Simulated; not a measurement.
The system is Ba2NF.

```
Ba F N
1.0
     4.10820    0.00000    0.00000
     0.00000    4.10820    0.00000
     0.00000    0.00000    5.59876
Ba F N
2 1 1
Direct
  0.50000 0.50000 0.50000
  0.00000 0.00000 0.00000
  0.50000 0.50000 0.00000
  0.00000 0.00000 0.50000
```

The cell comes from a database or a generator and needn't be the stable form of this composition.

Base run:

```yaml
Program: an electronic-structure code
Functional: r2SCAN
Potentials_or_basis: built-in PAW
Cutoff: "500 eV (not typed: the program's choice for these potentials)"
k_mesh: 5 × 5 × 4
Occupations: fermi-dirac, width 0.05 eV
Spin: spin-orbit coupling, no magnetisation
```

Its results: band gap on the k mesh none (metal or under the smearing width); pressure -2.0 GPa.

Task: After a change of settings the same cell gave: band gap on the k mesh none (metal or under the smearing width); pressure 1.3 GPa. Which change was it?
A. functional from r2SCAN to BLYP; cutoff from 500 eV (not typed: the program's choice for these potentials) to 420 eV (not typed: the program's choice for these potentials); spin from spin-orbit coupling, no magnetisation to no spin polarisation; potential files from those of the base run to others of the same set
B. functional from r2SCAN to LDA; cutoff from 500 eV (not typed: the program's choice for these potentials) to 420 eV (not typed: the program's choice for these potentials); spin from spin-orbit coupling, no magnetisation to no spin polarisation; potential files from those of the base run to others of the same set
C. spin from spin-orbit coupling, no magnetisation to no spin polarisation; potential files from those of the base run to others of the same set
D. functional from r2SCAN to PBE; cutoff from 500 eV (not typed: the program's choice for these potentials) to 420 eV (not typed: the program's choice for these potentials); spin from spin-orbit coupling, no magnetisation to no spin polarisation; potential files from those of the base run to others of the same set

Result: A.

Caveats: the PAW data sets come from PBE, with cores solved anew for the run's functional, which leaves a small shift of forces and pressure; spin-orbit coupling is left out, which moves the levels of the heavy elements (some runs).

Timing: 8 timed runs behind this (inputs of 4 atoms) took 4.3 s to 1.7 min of wall time each (median 5.3 s), on 2 threads of Arm Neoverse V2. Among them: LDA band structure, 4.3 s; PBE band structure, 6.2 s; BLYP band structure, 6.5 s; r2SCAN band structure, 9.6 s; r2SCAN band structure with spin-orbit coupling, 1.7 min. Launch command: `dft run input.yaml --threads 2 --pin off --max-ram 5632MiB --backend cpu --events-out ev --progress --plain --runs-dir out`. This isn't a like-for-like benchmark. The hosts were shared with other jobs. The program was a development build.
